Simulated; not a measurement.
## TaC under changes of volume

One of the cells (10.985 Å³/atom); the others are scaled copies at fixed shape and fractional positions:

```
Ta C
1.0
     0.00000    2.22300    2.22300
     2.22300    0.00000    2.22300
     2.22300    2.22300    0.00000
Ta C
1 1
Direct
  0.00000 0.00000 0.00000
  0.50000 0.50000 0.50000
```

- Program: an electronic-structure code
- Functional: HF
- Potentials or basis: built-in PAW
- Cutoff: 420 eV (not typed: the program's choice for these potentials)
- k mesh: 5 × 5 × 5
- Occupations: fermi-dirac, width 0.05 eV
- Spin: no spin polarisation

| volume (Å³/atom) | energy over the lowest point (meV/atom) | pressure (GPa) |
| --- | --- | --- |
| 10.326 | ? | ? |
| 10.546 | 70.16 | 30.1 |
| 10.766 | 35.43 | 20.7 |
| 10.985 | 12.77 | 12.2 |
| 11.205 | 1.39 | 4.5 |
| 11.425 | 0.00 | -2.5 |
| 11.645 | 7.80 | -8.8 |

Q: What does the run at 10.326 Å³/atom give?

A: Energy over the lowest point 118.45 meV/atom; pressure 40.5 GPa.

Worked out: A Birch-Murnaghan fit of order 3 (a polynomial in V^(-2/3)) to the other rows has its minimum at 11.35 Å³/atom with B0 = V·E''(V) = 357 GPa and B' = 3.9. It gives 118.48 meV/atom at 10.326 Å³/atom, against the run's 118.45, and -dE/dV = 40.4 GPa, against 40.5.

Energies are extrapolated to zero smearing.

Caveats: all runs use coarse meshes; the PAW data sets come from PBE, with cores solved anew for the run's functional, which leaves a small shift of forces and pressure; the thresholds are loose for stress.

Timing: 7 timed runs behind this (HF single point; inputs of 2 atoms) needed 7.4 to 8.6 s of wall time each (median 8.4 s), on 2 threads of Arm Neoverse V2. Launch command: `dft run input.yaml --threads 2 --pin off --max-ram 5632MiB --backend cpu --events-out ev --progress --plain --runs-dir out`. The hosts were shared, and the program was a development build.
